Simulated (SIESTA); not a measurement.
# LaN under changes of volume

One of the cells (19.039 Å³/atom); the others are scaled copies at fixed shape and fractional positions:

```
La N
1.0
     4.48801    0.00000    0.00000
     0.00000    4.48801    0.00000
     0.00000    0.00000    3.78098
La N
2 2
Direct
  0.00000 0.50000 0.73851
  0.50000 0.00000 0.26149
  0.00000 0.00000 0.00000
  0.50000 0.50000 0.00000
```

The cell comes from a database or a generator and needn't be the stable form of this composition.

- Program: SIESTA 5.4.2
- Functional: PBEsol
- Potentials or basis: PseudoDojo 0.4 standard (PBEsol files)
- Basis: DZP (energy shift 0.003 Ry; two zetas on semicore shells)
- Grid cutoff: 800 Ry
- Energy shift: 0.003 Ry
- k mesh: 6 × 6 × 7
- Occupations: fermi-dirac, width 0.05 eV
- Spin: no spin polarisation

| volume (Å³/atom) | energy over the lowest point (meV/atom) | pressure (GPa) | gap on the mesh (eV) | largest force (eV/Å) |
| --- | --- | --- | --- | --- |
| 17.546 | 60.53 | 12.5 | 1.02 | 1.435 |
| 17.919 | 35.40 | 9.2 | 1.04 | 1.132 |
| 18.293 | ? | ? | ? | ? |
| 19.039 | 0.22 | 1.2 | 1.10 | 0.329 |
| 19.413 | 0.00 | -0.9 | 1.11 | 0.094 |
| 19.786 | 4.44 | -2.9 | 1.13 | 0.130 |

What does the run at 18.293 Å³/atom give?

Energy over the lowest point 17.48 meV/atom; pressure 6.3 GPa; gap on the mesh 1.06 eV; largest force 0.857 eV/Å.

Worked out: A Birch-Murnaghan fit of order 3 (a polynomial in V^(-2/3)) to the other rows has its minimum at 19.25 Å³/atom with B0 = V·E''(V) = 111 GPa and B' = 4.1 at fixed shape and positions, which overstates the stiffness. It gives 17.37 meV/atom at 18.293 Å³/atom, against the run's 17.48, and -dE/dV = 6.3 GPa, against 6.3. A straight line through the other rows of the gap, of slope 0.912 eV per unit of ln V, gives 1.06 eV, against the run's 1.06.

Energies are extrapolated to zero smearing.

Caveats: spin-orbit coupling is left out, which moves the levels of the heavy elements; an odd mesh through Γ misses points on the zone boundary, where band edges often lie; the basis of atomic orbitals isn't converged, which shifts pressures, moduli and gaps; forces of over 1 eV/Å show positions far from the minimum, so gaps and moduli don't describe the material at rest (some runs).

Run times: 6 timed runs behind this (PBEsol single point; inputs of 4 atoms) took 4.3 to 6.1 min of wall time each (median 5.3 min), on one thread of AMD EPYC 7R43 (Zen 3). Launch command of the longest: `siesta LaN.fdf > LaN.out 2>&1`. The hosts were shared with other jobs, which can slow a run.
